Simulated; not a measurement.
## La2NiO4

**The experiment.** The Crystallography Open Database holds a cell as deposited of tetragonal La2NiO4 (space group I4/mmm), temperature not stated (2003): a, c = 3.884, 12.753 Å, 13.74 Å³/atom.

Method: PBE+U (U_eff = 6.2 eV on Ni 3d), scalar-relativistic; collinear spin; PAW, 420 eV, 10×10×10 k-mesh, Gaussian smearing of 0.05 eV; PAW files: the program's generated set soft_2.

```xyz
7
Lattice="-1.9710 1.9710 6.2637 1.9710 -1.9710 6.2637 1.9710 1.9710 -6.2637" Properties=species:S:1:pos:R:3 pbc="T T T"
La    0.0000    0.0000    4.5526
La    0.0000    0.0000    7.9748
Ni    0.0000    0.0000    0.0000
O     0.0000    1.9710    0.0000
O     1.9710    0.0000    0.0000
O     0.0000    0.0000    2.2513
O     0.0000    0.0000   10.2761
```

The chain of runs began from a cell as deposited in COD, expanded in volume.

Magnetic state: ferromagnetic, site spin moments Ni 1.68; O 0.07 μB.

The geometry was relaxed with PBE+U and stays fixed; the gap of the first row includes a band path, the others are on their meshes. A negative pressure means that the level wants a smaller cell.

| level | k-mesh | gap (eV) | P (GPa) | largest spin moment (μB) | f electrons (Löwdin) |
| --- | --- | --- | --- | --- | --- |
| PBE+U (U_eff = 6.2 eV on Ni 3d) | 10×10×10 | 0.54 | 0.0 | 1.68 | 0.29 |

(1) One more run on this cell gave a gap of zero (metallic), a pressure of -1.3 GPa, a largest spin moment of 1.57 μB. Which level was it?
A. PBE+U (U_eff = 1 eV on Ni 3d) (10×10×10)
B. PBE+U (U_eff = 6 eV on Ni 3d) (10×10×10)
C. PBE+U (U_eff = 2 eV on Ni 3d) (10×10×10)

(2) One more run on this cell gave a gap of zero (metallic), a pressure of -2.0 GPa, a largest spin moment of 1.43 μB. Which level was it?
A. PBE+U (U_eff = 1 eV on Ni 3d) (10×10×10)
B. PBE+U (U_eff = 2 eV on Ni 3d) (10×10×10)
C. PBE+U (U_eff = 6 eV on Ni 3d) (10×10×10)

Answers:

(1) C.

(2) A.

The levels offered and not asked for:
```
                        level    k-mesh  gap (eV)  P (GPa)  largest spin moment (μB)  f electrons (Löwdin)
PBE+U (U_eff = 6 eV on Ni 3d)  10×10×10      0.52      0.0                      1.67                  0.29
```

**Why the levels differ.**

To first order a pressure P at this geometry moves the equilibrium volume by ΔV/V ≈ P/B0, with B0 = 139 GPa from PBE+U's equation of state: PBE+U (U_eff = 2 eV on Ni 3d) −1.29/139.4 = −0.9 %, about 13.8 Å³/atom; PBE+U (U_eff = 1 eV on Ni 3d) −1.96/139.4 = −1.4 %, about 13.7 Å³/atom (from 13.91). These are estimates, not relaxations.

The database's cell has 13.74 Å³/atom; among these estimates PBE+U (U_eff = 2 eV on Ni 3d) comes closest, with PBE+U (U_eff = 1 eV on Ni 3d) about as close.

From U = 1 to 6.2 eV on Ni the pressure goes from -2.0 to 0.0 GPa, the gap on the mesh from zero (metallic) to 0.54 eV, and the largest spin moment goes from 1.43 to 1.68 μB. A larger U localises the open shell and takes it out of the bonding, so the cell wants to grow. U splits the part-filled shell into occupied and empty orbitals, and that opens the gap.

**Against experiment.** PBE+U gives 3.942, 12.527 Å and 13.91 Å³/atom, +1.2 % in volume (+0.4 % in length) from the database's cell. The axes miss by +1.5 %, −1.8 %, so errors cancel in the volume. PBE tends to overestimate volumes, and a Hubbard U, which takes the open shell out of the bonding, usually adds to that.

No row holds spin–orbit coupling, which matters for elements this heavy.

Only parallel moments were tried, so the real magnetic order may be another.

Open d and f shells can converge to several self-consistent states; this is the one that the run reached.

Pressures are a third of the stress tensor's trace.

Run times: 8 of the runs behind this (inputs of 7 atoms) took 35 s to 6.2 min of wall time each (median 3.4 min), on 4 threads of AMD EPYC (Zen 3). For example: PBE+U single point (3 runs), 35 to 53 s each; PBE+U fixed-volume relaxation (4 runs), 4.1 to 6.2 min each. Launch command: `dft run input.yaml --threads 4 --pin off --max-ram 8192MiB --backend cpu --events-out ev --progress --plain --runs-dir out`. The times give a sense of scale, and aren't a controlled comparison. The hosts were shared, so the times are rough. The program was a development build.
